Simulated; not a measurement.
# TlI: structure and electronic properties

The task here is to estimate one member of a computed series from the others.

Computed with an electronic-structure code (DFT LDA, scalar-relativistic, plane waves, PAW, unless a step's input says otherwise).

## Starting point

It takes space group Pm-3m (No. 221, cubic). The conventional cell has a = 4.198 Å, b = 4.198 Å, c = 4.198 Å, α = 90.00°, β = 90.00°, γ = 90.00°. Around Tl (site symmetry m-3m) lie 8 I at 3.64 Å. Around I (site symmetry m-3m) lie 8 Tl at 3.64 Å.

Coordinates:

```cif
data_structure
_symmetry_space_group_name_H-M 'P 1'
_symmetry_Int_Tables_number 1
_cell_length_a 4.1980
_cell_length_b 4.1980
_cell_length_c 4.1980
_cell_angle_alpha 90.000
_cell_angle_beta 90.000
_cell_angle_gamma 90.000
_cell_volume 73.98
loop_
_atom_site_label
_atom_site_type_symbol
_atom_site_fract_x
_atom_site_fract_y
_atom_site_fract_z
_atom_site_occupancy
Tl1 Tl 0.00000 0.00000 0.00000 1
I1 I 0.50000 0.50000 0.50000 1
```

Source of the structure: the Crystallography Open Database.

The first run:

(A quick probe on a coarse mesh, which set the mesh and smearing, is not shown.)

File input.yaml:

```yaml
crystal:
  lattice:
    - [4.198, 0.0, 0.0]
    - [0.0, 4.198, 0.0]
    - [0.0, 0.0, 4.198]
  atoms:
    - { symbol: Tl, position: [0.0, 0.0, 0.0] }
    - { symbol: I, position: [0.5, 0.5, 0.5] }
basis:
  ecutwfc: 420
kpoints:
  mp_grid: { grid: [6, 6, 6] }
hamiltonian:
  xc: lda
scf:
  occupations: { method: gaussian, width: 0.02 }
output:
  forces: true
  stress: true
  eigenvalues: true
relax:
  adjacent_minimum: "off"
  f_tol: 0.005
  max_steps: 80
  cell: { stress_tol: 0.05 }
```

The run is started by

```bash
dft run input.yaml --threads 1 --pin off --max-ram 2560MiB --backend cpu --events-out ev --progress --plain --runs-dir out
```

Steps of the session up to this table: Relaxing cell and atoms; Relaxation repeated; Static run: bands, density of states and charges; Seeking the band edges over the whole zone; Levels beside the edges; The cell scaled to 0.97 of its volume; The cell scaled to 1.03 of its volume; Volume × 0.94; Point at V/V0 = 1.06.

One table of the session follows, with a row left open; its other results are not shown here.

It belongs to the step «Equation of state». 

| volume (Å³/atom) | energy above the lowest point (meV/atom) | pressure (GPa) | gap on the mesh (eV) |
| --- | --- | --- | --- |
| 31.542 | 11.9 | 2.03 | 0.76 |
| 32.549 | ? | ? | ? |
| 33.556 | 0.0 | -0.02 | 1.11 |
| 34.562 | 2.6 | -0.79 | 1.26 |
| 35.569 | 9.6 | -1.43 | 1.38 |

Q: Estimate the row for volume (Å³/atom) = 32.549 from the others.

Worked estimate for «energy above the lowest point (meV/atom)». A straight line through the neighbours (31.542, 11.9) and (33.556, 0.0) gives 11.9 + (0.0 − 11.9) × (32.549 − 31.542) / (33.556 − 31.542) = 6.0; a parabola fitted to 3 rows on both sides gives 3.1.

As computed: energy above the lowest point (meV/atom): 2.7; pressure (GPa): 0.91; gap on the mesh (eV): 0.94. In «energy above the lowest point (meV/atom)» the line misses by +3.3 and the parabola by +0.4.

Timing: 9 of the runs behind this (inputs of 2 atoms) took 4 to 59 s of wall time each (median 13 s), on one thread of AMD EPYC (Zen 3). Among them: LDA single point (6 runs), 4 to 59 s each; LDA cell relaxation (2 runs), 24 to 25 s each. This isn't a like-for-like benchmark. The hosts were shared, and the program was a development build.
